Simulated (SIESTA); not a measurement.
Runs of SIESTA 5.4.2 on Ta2O5. The typed cell holds 7 atoms: a = 3.401 Å, b = 3.860 Å, c = 8.212 Å, α = 90.75°, β = 94.89°, γ = 90.12°. The cell comes from a database or a generator and needn't be the stable form of this composition.

```tsv
task	level	potentials or basis	k mesh	gap on the mesh (eV)	pressure (GPa)	V0 of scaled cells (Å³/atom)	B0 (GPa)	largest force (eV/Å)
band structure	PBEsol	PseudoDojo 0.4 standard (PBEsol files), DZP (energy shift 0.003 Ry; two zetas on semicore shells)	8 × 7 × 4	2.28	-2.4	-	-	0.43
band structure	LDA	PseudoDojo 0.4 standard (LDA files), DZP (energy shift 0.003 Ry; two zetas on semicore shells)	8 × 7 × 4	2.24	-7.0	-	-	0.43
equation of state	PBEsol	PseudoDojo 0.4 standard (PBEsol files), DZP (energy shift 0.003 Ry; two zetas on semicore shells)	6 × 5 × 3	-	-	(b)	(c)	-
equation of state	LDA	PseudoDojo 0.4 standard (LDA files), DZP (energy shift 0.003 Ry; two zetas on semicore shells)	6 × 5 × 3	-	-	(a)	210	-
```

Alike in all rows: no spin polarisation; cell as given; smearing fermi-dirac 0.05 eV; grid cutoff 800 Ry; energy shift 0.003 Ry.

Question: Fill in the values left out.

Answer: (a) 14.80; (b) 15.15; (c) 197.

Caveats: short orbitals over semicore shells can move pressures by several GPa; the basis of atomic orbitals isn't converged, which shifts pressures, moduli and gaps; spin-orbit coupling is left out, which moves the levels of the heavy elements (some runs); the cell was scaled at fixed shape and fractional positions, which overstates the stiffness of a crystal with free parameters, most of all of layers and chains (some runs).

A k mesh can miss the band edges, and the runs leave out spin-orbit coupling on Ta.

Runs at the PBE level aren't shown here.

Wall times with 7 atoms in the input: LDA band structure, 5.2 min; PBEsol band structure, 5.3 min; PBEsol equation of state, 35 min; LDA equation of state, 35 min. They ran on one thread of Intel Xeon at 2.5 GHz (Skylake/Cascade Lake). The times give a sense of scale, and aren't a controlled comparison. The hosts were shared with other jobs, which can slow a run.
